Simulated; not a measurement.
Space group Pm-3m (No. 221). a = 3.023 Å, b = 3.023 Å, c = 3.023 Å, α = 90.00°, β = 90.00°, γ = 90.00°
```tsv
atom	site	symmetry	x	y	z
Mn	1a	m-3m	0.0000	0.0000	0.0000
Rh	1b	m-3m	0.5000	0.5000	0.5000
```

Equation of state of this MnRh structure (not necessarily the ground state), with shape and atoms relaxed at each volume where symmetry leaves them free. It has no gap at any of these volumes. Level of theory: DFT r2SCAN, scalar-relativistic, plane waves, PAW.

Plane waves to 500 eV, a k mesh through Γ of 16×16×12 on the computed 2-atom cell and Gaussian smearing (0.10 eV); collinear spin.

| V (Å³/atom) | E − E(largest V) (meV/atom) | P (GPa) |
| --- | --- | --- |
| 12.986 | 7.64 | 13.58 |
| 13.400 | -17.38 | 6.12 |
| 13.815 | -24.89 | 0.01 |
| 14.229 | -18.06 | -4.90 |
| 14.644 | 0.00 | -8.76 |

Task: Fit a third-order Birch–Murnaghan equation to E(V).

Result: V0 = 13.81 Å³/atom, B0 = 182 GPa, B0' = 6.3.

The state reached may not be the lowest one. Only parallel moments were tried here.

Cost: 5 runs of about 21 core-minutes in all, on Arm Neoverse V1 (shared hosts).